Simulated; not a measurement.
## Zone-centre phonons of ZrW$_{2}$: input and output

Computed with DFT PBEsol, scalar-relativistic, plane waves, PAW.

It can be run as:
```bash
dft run input.yaml --threads 2 --pin off --backend cpu --events-out ev --progress --plain --runs-dir out  # memory cap (--max-ram) not shown
```

Input (bare energies are in eV):
```yaml
crystal:
  lattice:
    - [0.0, 3.7899618628, 3.7899618628]
    - [3.7899618628, 0.0, 3.7899618628]
    - [3.7899618628, 3.7899618628, 0.0]
  atoms:
    - { symbol: Zr, position: [0.5, 0.5, 0.5] }
    - { symbol: Zr, position: [0.75, 0.75, 0.75] }
    - { symbol: W, position: [0.125, 0.125, 0.125] }
    - { symbol: W, position: [0.625, 0.125, 0.125] }
    - { symbol: W, position: [0.125, 0.125, 0.625] }
    - { symbol: W, position: [0.125, 0.625, 0.125] }
basis:
  ecutwfc: 420
kpoints:
  mp_grid: { grid: [8, 8, 8] }
hamiltonian:
  xc: pbesol
scf:
  occupations: { method: fermi_dirac, width: 0.15 }
output:
  eigenvalues: true
phonons:
  method: dfpt
  eigenvectors: true
```

Results section of the output:
```
--- Phonons (Γ-DFPT): 2 representative perturbations + reference, on 150 of 512 k-points (Σ response iterations 6) ---
  k mesh reduced under 2 symmetry operations, with k and −k counted as one. Each operation leaves every solved perturbation unchanged. A smaller set is not used because it would not reduce the number of displacements ...
  ASR residual: 9.246e-4 → 0.000e0 eV/Å²; symmetrization residual: 1.761e-5 eV/Å²
  ASR residual per site (eV/Å²): 9.25e-4 9.25e-4 9.07e-4 9.07e-4 9.07e-4 9.07e-4
  Γ frequencies (cm⁻¹): 0.00 0.00 0.00 133.16 133.16 133.16 164.07 164.07 164.07 170.09 170.09 201.79 201.79 201.79 205.79 205.79 205.79 265.00
  non-analytic LO–TO correction: not included (Born effective charges unavailable; polar crystals: no LO–TO splitting at Γ)
```

In a metal, frequencies and elastic constants depend on the k mesh and the smearing, soft modes and shear constants most. Spin–orbit coupling is left out, which can shift energies with elements as heavy as these.

Cost: the PBEsol phonon run behind this took 98 s on 2 threads (processor not recorded). The program was a development build.
